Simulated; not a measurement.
# GdP (Fm-3m): the volume from the results

The reference geometry is a structure from the Materials Project; nothing is relaxed.

Functional, mesh and filling: PBE, 9×9×9 k mesh, Fermi–Dirac smearing of 0.05 eV. PAW means the program on its default frozen-core files. Site moments are integrated in spheres about the atoms.

The input and its command:

```yaml
crystal:
  lattice:
    - [0.0, 2.8699375197, 2.8699375197]
    - [2.8699375197, 0.0, 2.8699375197]
    - [2.8699375197, 2.8699375197, 0.0]
  atoms:
    - { symbol: Gd, position: [0.0, 0.0, 0.0], spin: 7.0 }
    - { symbol: P, position: [0.5, 0.5, 0.5] }
magnetization:
  spin_polarized: true
kpoints:
  mp_grid: { grid: [9, 9, 9] }
scf:
  occupations: { method: fermi_dirac, width: 0.05 }
hamiltonian:
  xc: pbe
  pseudopotentials: { kind: paw }
output:
  forces: true
  stress: true
  eigenvalues: true
  populations: true
```

Command: `dft run input.yaml --threads 1 --pin off --max-ram 3072MiB --backend cpu --events-out ev --progress --plain --runs-dir out`

The cell is scaled evenly, and every run starts from the same moments. Some of the runs:

| V/V₀ | cell moment (μB) | largest site moment (μB) | F − F(V₀) (meV/atom) | pressure (GPa) |
| --- | --- | --- | --- | --- |
| 0.95 | 6.98 | 6.93 | 14 | 4.2 |
| 1 | 6.99 | 6.94 | 0 | -0.3 |
| 1.1 | 7.00 | 6.95 | 54 | -6.5 |

Q: Another run of the series gave cell moment (μB) = 6.94, largest site moment (μB) = 6.87, F − F(V₀) (meV/atom) = 319, pressure (GPa) = 26.0. At which V/V₀ was it made?
A. 0.85
B. 1.05
C. 1.18
D. 0.9
E. 0.72
F. 0.8

A: F. V/V₀ = 0.8.

Q: Another run of the series gave cell moment (μB) = 6.99, largest site moment (μB) = 6.94, F − F(V₀) (meV/atom) = 15, pressure (GPa) = -3.8. At which V/V₀ was it made?
A. 0.8
B. 0.85
C. 0.72
D. 1.05
E. 1.18
F. 0.9

A: D. V/V₀ = 1.05.

The whole series:

| V/V₀ | cell moment (μB) | largest site moment (μB) | F − F(V₀) (meV/atom) | pressure (GPa) |
| --- | --- | --- | --- | --- |
| 0.72 | 6.88 | 6.81 | 738 | 46.4 |
| 0.8 | 6.94 | 6.87 | 319 | 26.0 |
| 0.85 | 6.96 | 6.90 | 162 | 17.0 |
| 0.9 | 6.97 | 6.91 | 64 | 9.8 |
| 0.95 | 6.98 | 6.93 | 14 | 4.2 |
| 1 | 6.99 | 6.94 | 0 | -0.3 |
| 1.05 | 6.99 | 6.94 | 15 | -3.8 |
| 1.1 | 7.00 | 6.95 | 54 | -6.5 |
| 1.18 | 7.00 | 6.95 | 150 | -9.6 |

Without U a semilocal functional puts the f levels too near the Fermi level, which can change moments and the order of magnetic states; site and cell moments are spin moments. Under strong compression frozen cores are worth checking against an all-electron run. Spin–orbit coupling is left out although heavy atoms are present. In at least one run the program's final test of stability wasn't made or came to no verdict. With open f shells a run can end in a state that isn't the lowest. None of this fixes the real material's magnetic order: only patterns that fit the cell were computed, at zero temperature, with a functional that can overstate moments.

Timing: 9 timed runs behind this (inputs of 2 atoms) needed 4.5 to 6.4 s of wall time each (median 5.7 s), on one thread of Arm Neoverse V2. The hosts were shared with other jobs. The program was a development build.
